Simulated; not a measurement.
**Gradients around a point defect in ZrO2 with arsenic replacing O**

Defect: arsenic replacing O, cell charge -1, 24 atoms; a supercell of ZrO2 (fluorite type, Fm-3m) built from a computed structure from the Materials Project (it need not be an observed phase), with the ions relaxed around the defect (PBE).

```cif
data_Zr8AsO15
_symmetry_space_group_name_H-M 'F-43m'
_symmetry_Int_Tables_number 216
_cell_length_a 10.1803
_cell_length_b 10.1803
_cell_length_c 10.1803
_cell_angle_alpha 90.000
_cell_angle_beta 90.000
_cell_angle_gamma 90.000
loop_
_atom_site_label
_atom_site_type_symbol
_atom_site_symmetry_multiplicity
_atom_site_Wyckoff_symbol
_atom_site_fract_x
_atom_site_fract_y
_atom_site_fract_z
Zr1 Zr 16 e 0.3667 0.1333 0.3667
Zr4 Zr 16 e 0.8776 0.8776 0.6224
As As 4 a 0.5000 0.0000 0.5000
O10 O 24 g 0.7500 0.0043 0.7500
O16 O 4 b 0.0000 0.5000 0.0000
O17 O 4 d 0.7500 0.7500 0.7500
O18 O 24 f 0.0000 0.7363 0.0000
O24 O 4 c 0.2500 0.2500 0.2500
```

One atom of each set is listed; the run and its k-mesh use a cell of 24 atoms with edges of 7.20, 7.20, 7.20 Å.

All values are calculated (DFT, PBE, plane waves and PAW, scalar-relativistic, 420 eV cutoff, Γ-centred 3×3×3 k-points, Fermi–Dirac smearing 0.01 eV, cell charge -1), not measured.

C_Q = eQV_zz/h, which is 24.18 MHz for Q = 1 b and V_zz = 10²¹ V/m²; η = (V_xx − V_yy)/V_zz.

Moments used: Q(75As) = 311.0 mb; Q(91Zr) = -176.0 mb; Q(17O) = -25.58 mb.

(1) What gradients do the nuclei at and around the defect feel?

Results:

(1) The run is not spin-polarised.

```
site  atoms alike  distance (Å)  V_zz (10²¹ V/m²)     η  C_Q (MHz)
  As            1          0.00              0.00     –          0
 Zr1            4          2.35             -8.20  0.00       34.9
 O18            6          2.68              1.11  0.78     -0.688
 O10            6          3.60              0.55  0.29     -0.341
 Zr4            4          4.23              0.12  0.00     -0.510
 O17            1          4.41              0.00     –          0
 O24            1          4.41              0.00     –          0
 O16            1          5.09              0.00     –          0
```

In the pure host every site is cubic and has no gradient, so all of these come from the defect and its images.

The impurity has 4 Zr at 2.35 Å.

The defect repeats with the cell of 24 atoms, so it feels its images. O10, Zr4, O17, O24 and O16 lie about as near to a second image as to the first, so V_zz and η there (zeros too) aren't those beside a lone defect. The relaxation keeps the site symmetry -43m of the start, so the impurity can't leave its site; a start off the site could end lower. This high-symmetry form of ZrO2 is unstable when cold, to shifts of the oxygen columns, towards the tetragonal form. The symmetry of the cell holds that distortion back, wholly or in part, and it would change the field gradients, the more the larger the distortion. A uniform background compensates the cell's charge. Without spin–orbit coupling (the program notes it for Zr) the gradients can shift by some per cent, and by up to a factor of two, as the program warns. The cell keeps the host's lattice, and with the defect in it the PBE pressure is 21 GPa (in a charged cell this depends on the convention for the mean potential).

Timing: a run of the calculation behind this (24 atoms in its input) took 80 s of wall time on one thread of Arm Neoverse V1. Command: `dft run input.yaml --threads 1 --pin off --max-ram 2560MiB --backend cpu --events-out ev --progress --plain --runs-dir out`. The machine was shared, so the time is rough. The program was a development build.
